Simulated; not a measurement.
# CdTe (F-43m): Mg in place of Cd, part 2 of 3

Aim: put Mg in place of Cd into a supercell of CdTe (F-43m) with 54 atoms, relax the atoms and find what it costs and how the neighbours respond.

DFT PBE, scalar-relativistic, plane waves, PAW. Earlier steps stand in the parts before.

## (3) The output, continued: Mg_Cd, charge +0, atoms relaxed at the host's cell

Output, continued:

```text
  k-point 0: bands = ["-95.4793", "-95.4793", "-95.4793", "-95.4793", "-95.4793", "-95.4793", "-95.4793", "-95.4793", "-95.4793", "-95.4793", "-95.4793", "-95.4793", "-95.4752", "-95.4752", "-95.4752", "-95.4752", "-95.4751", "-95.4751", "-95.4751", "-95.4751", "-95.4725", "-95.4725", "-95.4725", "-95.4725", "-95.4725", "-95.4725", "-69.1387", "-56.5420", "-56.5420", "-56.5420", "-56.5420", "-56.5420", "-56.5420", "-56.5420", "-56.5420", "-56.5420", "-56.5420", "-56.5420", "-56.5420", "-56.5416", "-56.5416", "-56.5416", "-56.5416", "-56.5416", "-56.5416", "-56.5416", "-56.5416", "-56.5416", "-56.5416", "-56.5416", "-56.5416", "-56.5412", "-56.5412", "-56.5412", "-56.5412", "-56.5412", "-56.5412", "-56.5412", "-56.5412", "-56.5412", "-56.5411", "-56.5411", "-56.5411", "-56.5375", "-56.5375", "-56.5375", "-56.5375", "-56.5375", "-56.5375", "-56.5374", "-56.5374", "-56.5374", "-56.5374", "-56.5374", "-56.5374", "-56.5374", "-56.5374", "-56.5374", "-56.5374", "-56.5374", "-56.5374", "-56.5374", "-56.5374", "-56.5373", "-56.5373", "-56.5373", "-56.5373", "-56.5348", "-56.5348", "-56.5348", "-56.5348", "-56.5347", "-56.5347", "-56.5347", "-56.5347", "-56.5347", "-56.5347", "-56.5347", "-56.5347", "-56.5347", "-56.5347", "-56.5347", "-56.5347", "-56.5347", "-56.5347", "-35.8931", "-35.8931", "-35.8931", "-29.3841", "-29.3840", "-29.3840", "-29.3840", "-29.3839", "-29.3839", "-29.3839", "-29.3839", "-29.3839", "-29.3837", "-29.3837", "-29.3837", "-29.3833", "-29.3833", "-29.3833", "-29.3831", "-29.3831", "-29.3831", "-29.3794", "-29.3794", "-29.3794", "-29.3782", "-29.3782", "-29.3781", "-29.3781", "-29.3781", "-29.3780", "-29.3777", "-29.3776", "-29.3776", "-29.3776", "-29.3776", "-29.3775", "-29.3775", "-29.3775", "-29.3775", "-29.3775", "-29.3775", "-29.3775", "-29.3775", "-29.3775", "-29.3775", "-29.3773", "-29.3773", "-29.3773", "-29.3773", "-29.3773", "-29.3773", "-29.3773", "-29.3773", "-29.3773", "-29.3772", "-29.3772", "-29.3772", "-29.3772", "-29.3772", "-29.3772", "-29.3771", "-29.3771", "-29.3771", "-29.3771", "-29.3771", "-29.3771", "-29.3770", "-29.3770", "-29.3770", "-29.3770", "-29.3770", "-29.3770", "-29.3770", "-29.3770", "-29.3770", "-29.3769", "-29.3769", "-29.3769", "-29.3769", "-29.3769", "-29.3769", "-29.3768", "-29.3768", "-29.3768", "-29.3735", "-29.3735", "-29.3716", "-29.3715", "-29.3715", "-29.3715", "-29.3715", "-29.3715", "-29.3715", "-29.3715", "-29.3715", "-29.3714", "-29.3714", "-29.3714", "-29.3713", "-29.3713", "-29.3713", "-29.3713", "-29.3713", "-29.3712", "-29.3712", "-29.3712", "-29.3712", "-29.3712", "-29.3712", "-29.3712", "-29.3712", "-29.3712", "-29.3712", "-29.3712", "-29.3711", "-29.3711", "-29.3711", "-29.3711", "-29.3259", "-29.3259", "-29.3258", "-29.3258", "-29.3258", "-29.3258", "-29.3258", "-29.3258", "-29.2988", "-29.2988", "-29.2988", "-29.2988", "-29.2988", "-29.2986", "-29.2986", "-29.2986", "-29.2954", "-29.2950", "-29.2950", "-29.2950", "-4.3127", "-4.0659", "-4.0641", "-4.0641", "-4.0641", "-4.0500", "-4.0500", "-4.0500", "-4.0403", "-3.9832", "-3.9832", "-3.9694", "-3.9691", "-3.9691", "-3.9691", "-3.9053", "-3.9053", "-3.9046", "-3.9046", "-3.9046", "-3.9024", "-3.9024", "-3.9024", "-3.8949", "-3.8237", "-3.8237", "-3.8237", "-1.5744", "-1.5744", "-1.5744", "-1.5367", "-1.5367", "-1.5367", "-1.5361", "-1.5361", "-1.5357", "-1.5357", "-1.5357", "-1.5354", "-1.5354", "-1.5354", "-1.5343", "-1.5343", "-1.5211", "-1.5211", "-1.5211", "-1.4933", "-1.4933", "-1.4933", "-1.4931", "-1.4931", "-1.4931", "-1.4921", "-1.4894", "-1.4894", "-1.4894", "-1.4884", "-1.4884", "-1.4811", "-1.4811", "-1.4811", "-1.4803", "-1.4802", "-1.4802", "-1.4802", "-1.4801", "-1.4801", "-1.4801", "-1.4790", "-1.4790", "-1.4790", "-1.4786", "-1.4786", "-1.4786", "-1.4772", "-1.4772", "-1.4772", "-1.4755", "-1.4755", "-1.4306", "-1.4306", "-1.4306", "-1.4296", "-1.4225", "-1.4225", "-1.3924", "-1.3924", "-1.3924", "-1.3839", "-1.3839", "-1.3839", "-1.3833", "-1.3833", "-1.3833", "-1.3820", "-1.3782", "-1.3782", "-1.3646", "-1.3646", "-1.3646", "-1.3624", "-1.3624", "-1.3622", "-1.3622", "-1.3622", "-1.3607", "-1.3607", "-1.3607", "-1.3604", "-1.3604", "-1.3604", "-1.3593", "-1.3593", "-1.3584", "-1.3584", "-1.3584", "-1.3579", "-1.3579", "-1.3577", "-1.3577", "-1.3577", "-1.3575", "-1.3568", "-1.3568", "-1.3568", "-1.3445", "-1.3445", "-1.3437", "-1.3437", "-1.3437", "-1.3435", "-1.2932", "-1.2932", "-1.2932", "-1.2596", "-1.2586", "-1.2586", "-1.2586", "-1.2550", "-1.2011", "-1.2011", "-1.2011", "-1.1838", "-1.1838", "-1.1811", "-1.0013", "-1.0013", "-1.0013", "-0.9344", "-0.9344", "-0.9329", "-0.9329", "-0.9329", "-0.9313", "-0.9313", "-0.9313", "-0.9298", "2.6633", "2.6633", "2.6633", "2.6663", "2.6663", "2.6663", "2.6674", "2.6674", "2.6799", "2.6799", "2.6799", "2.8287", "3.1538", "3.1538", "3.1538", "3.1772", "3.1791", "3.1791", "3.1791", "3.2036", "3.2164", "3.2164", "3.2164", "3.2246", "3.2246", "3.5732", "4.1550", "4.1550", "4.1747", "4.1747", "4.1747", "4.1810", "4.1810", "4.1810", "4.1819", "4.1819", "4.1819", "4.1862", "5.1492", "5.1492", "5.1492", "5.1811", "5.1811", "5.1811", "5.1846", "5.1846", "5.1846", "5.1866", "5.1866", "5.1866", "5.3171", "5.3171", "5.3171", "5.3209", "5.3209", "5.3332", "5.3332", "5.3332", "5.3430", "5.3492", "5.3492", "5.3492", "5.9003", "5.9003", "5.9003", "5.9607", "5.9607", "5.9667", "5.9667", "5.9667", "5.9693", "5.9693", "5.9693", "5.9714", "5.9714", "5.9761", "5.9761", "5.9761", "6.4850", "6.4850", "6.4850", "7.1175", "8.3404", "8.3404", "8.3404", "8.3537", "8.3598", "8.3598", "8.3598", "8.5239", "9.2213", "9.2213", "9.2706", "9.2706", "9.2706", "9.3481", "9.4920", "9.4920", "9.5133", "9.5133", "9.5133", "9.5423", "9.5423", "9.5423", "9.5429", "9.5429", "9.5429", "9.6530", "9.6671", "9.6671", "9.6741", "9.6741", "9.6741", "9.9832", "11.1621", "11.1621", "11.1621", "11.4651", "11.4651", "11.4651", "11.4720", "11.4720", "11.4720", "11.4942", "11.4942", "11.4942", "11.5000", "11.5000", "11.6731", "11.6731", "11.7187", "11.7433", "11.7433", "11.7433", "11.7504", "11.7504", "11.7504", "11.7525", "11.7525", "11.7538", "11.7538", "11.7538", "11.7567", "11.7567", "11.7567", "12.5524", "12.5524", "12.5524", "12.5757", "12.5899", "12.5899", "12.5899", "12.6499", "13.1620", "13.1620", "13.1620", "13.2416", "13.2416", "13.2416", "13.2456", "13.2456", "13.2460", "13.2576", "13.2576", "13.2576", "13.2921", "13.2921", "13.2921", "13.3549", "13.3549", "13.3549", "13.3565", "13.3565", "13.3565", "13.3583", "13.3583", "13.3677", "13.6534"]
  k-point 1: bands = ["-95.4793", "-95.4793", "-95.4793", "-95.4793", "-95.4793", "-95.4793", "-95.4793", "-95.4793", "-95.4793", "-95.4793", "-95.4793", "-95.4793", "-95.4752", "-95.4752", "-95.4752", "-95.4752", "-95.4751", "-95.4751", "-95.4751", "-95.4751", "-95.4725", "-95.4725", "-95.4725", "-95.4725", "-95.4725", "-95.4725", "-69.1387", "-56.5420", "-56.5420", "-56.5420", "-56.5420", "-56.5420", "-56.5420", "-56.5420", "-56.5420", "-56.5420", "-56.5419", "-56.5419", "-56.5419", "-56.5416", "-56.5416", "-56.5416", "-56.5416", "-56.5416", "-56.5416", "-56.5416", "-56.5416", "-56.5416", "-56.5416", "-56.5416", "-56.5416", "-56.5412", "-56.5412", "-56.5412", "-56.5412", "-56.5412", "-56.5412", "-56.5411", "-56.5411", "-56.5411", "-56.5411", "-56.5411", "-56.5411", "-56.5375", "-56.5375", "-56.5375", "-56.5375", "-56.5375", "-56.5375", "-56.5374", "-56.5374", "-56.5374", "-56.5374", "-56.5374", "-56.5374", "-56.5374", "-56.5374", "-56.5374", "-56.5374", "-56.5374", "-56.5374", "-56.5374", "-56.5374", "-56.5373", "-56.5373", "-56.5373", "-56.5373", "-56.5348", "-56.5348", "-56.5348", "-56.5348", "-56.5347", "-56.5347", "-56.5347", "-56.5347", "-56.5347", "-56.5347", "-56.5347", "-56.5347", "-56.5347", "-56.5347", "-56.5347", "-56.5347", "-56.5347", "-56.5347", "-35.8931", "-35.8931", "-35.8931", "-29.3841", "-29.3840", "-29.3840", "-29.3840", "-29.3839", "-29.3839", "-29.3839", "-29.3839", "-29.3839", "-29.3837", "-29.3837", "-29.3837", "-29.3833", "-29.3833", "-29.3833", "-29.3831", "-29.3831", "-29.3831", "-29.3794", "-29.3794", "-29.3794", "-29.3782", "-29.3782", "-29.3781", "-29.3781", "-29.3781", "-29.3780", "-29.3777", "-29.3776", "-29.3776", "-29.3776", "-29.3776", "-29.3775", "-29.3775", "-29.3775", "-29.3775", "-29.3775", "-29.3775", "-29.3775", "-29.3775", "-29.3774", "-29.3774", "-29.3774", "-29.3774", "-29.3773", "-29.3773", "-29.3773", "-29.3773", "-29.3772", "-29.3772", "-29.3772", "-29.3772", "-29.3772", "-29.3772", "-29.3772", "-29.3772", "-29.3772", "-29.3771", "-29.3771", "-29.3771", "-29.3771", "-29.3771", "-29.3771", "-29.3771", "-29.3770", "-29.3770", "-29.3770", "-29.3770", "-29.3770", "-29.3770", "-29.3770", "-29.3770", "-29.3769", "-29.3769", "-29.3769", "-29.3769", "-29.3769", "-29.3769", "-29.3768", "-29.3768", "-29.3768", "-29.3735", "-29.3735", "-29.3716", "-29.3716", "-29.3715", "-29.3715", "-29.3715", "-29.3715", "-29.3715", "-29.3714", "-29.3714", "-29.3714", "-29.3714", "-29.3714", "-29.3713", "-29.3713", "-29.3713", "-29.3713", "-29.3713", "-29.3713", "-29.3713", "-29.3712", "-29.3712", "-29.3712", "-29.3712", "-29.3712", "-29.3712", "-29.3712", "-29.3712", "-29.3712", "-29.3711", "-29.3711", "-29.3711", "-29.3711", "-29.3259", "-29.3259", "-29.3258", "-29.3258", "-29.3258", "-29.3258", "-29.3258", "-29.3258", "-29.2988", "-29.2988", "-29.2988", "-29.2988", "-29.2988", "-29.2986", "-29.2986", "-29.2986", "-29.2954", "-29.2950", "-29.2950", "-29.2950", "-4.2310", "-4.2224", "-4.0648", "-4.0648", "-4.0644", "-4.0520", "-4.0520", "-4.0456", "-3.9832", "-3.9823", "-3.9823", "-3.9679", "-3.9679", "-3.9668", "-3.9612", "-3.9055", "-3.9055", "-3.9051", "-3.9038", "-3.9038", "-3.9027", "-3.9027", "-3.9024", "-3.8943", "-3.8235", "-3.8235", "-3.8221", "-1.5622", "-1.5622", "-1.5568", "-1.5568", "-1.5262", "-1.5262", "-1.5254", "-1.5254", "-1.5250", "-1.5239", "-1.5239", "-1.5201", "-1.5185", "-1.5171", "-1.5171", "-1.5169", "-1.5160", "-1.5160", "-1.5159", "-1.5157", "-1.5157", "-1.5150", "-1.5145", "-1.5144", "-1.5144", "-1.5123", "-1.5123", "-1.5052", "-1.5004", "-1.5003", "-1.5003", "-1.4951", "-1.4922", "-1.4919", "-1.4919", "-1.4901", "-1.4832", "-1.4832", "-1.4818", "-1.4788", "-1.4788", "-1.4786", "-1.4786", "-1.4779", "-1.4762", "-1.4735", "-1.4735", "-1.4691", "-1.4691", "-1.4636", "-1.4626", "-1.4622", "-1.4622", "-1.4182", "-1.4146", "-1.4146", "-1.4137", "-1.4104", "-1.4104", "-1.4025", "-1.4025", "-1.4000", "-1.3974", "-1.3949", "-1.3949", "-1.3851", "-1.3851", "-1.3821", "-1.3812", "-1.3790", "-1.3790", "-1.3686", "-1.3678", "-1.3678", "-1.3656", "-1.3655", "-1.3655", "-1.3654", "-1.3648", "-1.3648", "-1.3638", "-1.3638", "-1.3638", "-1.3619", "-1.3619", "-1.3603", "-1.3603", "-1.3600", "-1.3600", "-1.3593", "-1.3583", "-1.3569", "-1.3569", "-1.3532", "-1.3532", "-1.3526", "-1.3512", "-1.3512", "-1.3507", "-1.3463", "-1.3463", "-1.3455", "-1.3435", "-1.3435", "-1.3432", "-1.3062", "-1.3062", "-1.2913", "-1.2848", "-1.2848", "-1.2825", "-1.1566", "-1.1415", "-1.1415", "-1.1035", "-1.1035", "-1.1004", "-1.0731", "-1.0163", "-1.0136", "-1.0136", "-0.9796", "-0.9796", "-0.9792", "-0.9549", "-0.9549", "-0.9379", "-0.9326", "-0.9320", "-0.9320", "2.4452", "2.6373", "2.6373", "2.6397", "2.6397", "2.6510", "2.6578", "2.6811", "2.6847", "2.6847", "2.6872", "2.6872", "2.7716", "2.8355", "2.8395", "2.8395", "2.8468", "2.8468", "3.0569", "3.5371", "3.5371", "3.5659", "3.5659", "3.5659", "3.7317", "4.3561", "4.3561", "4.3768", "4.3786", "4.3786", "4.3847", "4.5812", "4.5812", "4.5868", "4.5922", "4.5931", "4.5931", "4.8049", "4.8764", "4.8979", "4.9082", "4.9082", "4.9128", "4.9128", "4.9338", "5.0479", "5.0479", "5.0584", "5.0606", "5.0606", "5.0692", "5.0799", "5.0861", "5.0861", "5.0964", "5.0964", "5.1037", "5.4644", "5.5012", "5.5012", "5.5091", "5.5091", "5.5194", "5.5747", "5.5747", "5.6123", "5.6153", "5.6153", "5.6194", "5.7708", "5.7708", "5.7972", "5.7972", "5.8009", "5.8083", "5.8180", "5.8180", "6.2719", "6.2719", "6.3071", "6.3071", "8.2025", "8.2307", "8.2883", "9.1712", "9.1712", "9.1975", "9.2092", "9.2092", "9.2188", "9.2188", "9.2207", "9.2260", "9.2338", "9.2338", "9.3118", "9.3294", "9.3294", "9.3678", "9.3717", "9.3717", "9.5791", "10.0166", "10.0166", "10.0403", "10.0403", "10.0461", "10.1510", "10.1745", "10.1745", "10.1969", "10.1969", "10.2018", "10.4494", "10.5629", "10.5629", "10.5629", "10.5745", "10.5745", "10.6430", "11.1455", "11.1517", "11.1517", "11.1804", "11.1804", "11.1814", "11.1977", "11.2291", "11.4612", "11.4612", "11.4670", "11.4670", "11.4730", "11.4745", "11.4745", "11.4899", "11.4899", "11.5208", "11.7158", "11.7158", "12.1001", "12.1001", "12.1264", "12.1339", "12.1339", "12.1359", "12.1393", "12.1486", "12.1486", "12.1577", "12.1628", "12.1628", "12.2144", "12.2144", "12.2177", "12.2346", "12.2346", "12.2657", "12.5341", "12.5341", "12.5628", "12.5641", "12.5641", "12.5688", "12.6716", "12.6716", "12.6962", "12.7113", "12.7113", "12.7301", "13.3124", "13.3124", "13.3491", "13.3498", "13.3498", "13.3690", "13.4886", "13.6835"]
```

(Continued in part 3 of 3.)

Run times: 4 of the runs behind this (inputs of 2 to 54 atoms) needed 1.4 s to 2.8 min of wall time each, on 8 threads of Arm Neoverse V2. Among them: PBE cell relaxation (2 atoms), 1.5 s; PBE single point (54 atoms), 37 s; PBE relaxation (54 atoms), 2.8 min. Launch command: `dft run input.yaml --threads 8 --pin off --max-ram 16384MiB --backend cpu --events-out ev --progress --plain --runs-dir out`. Each time covers all that its run computed. The machines were shared, and the program was a development build.
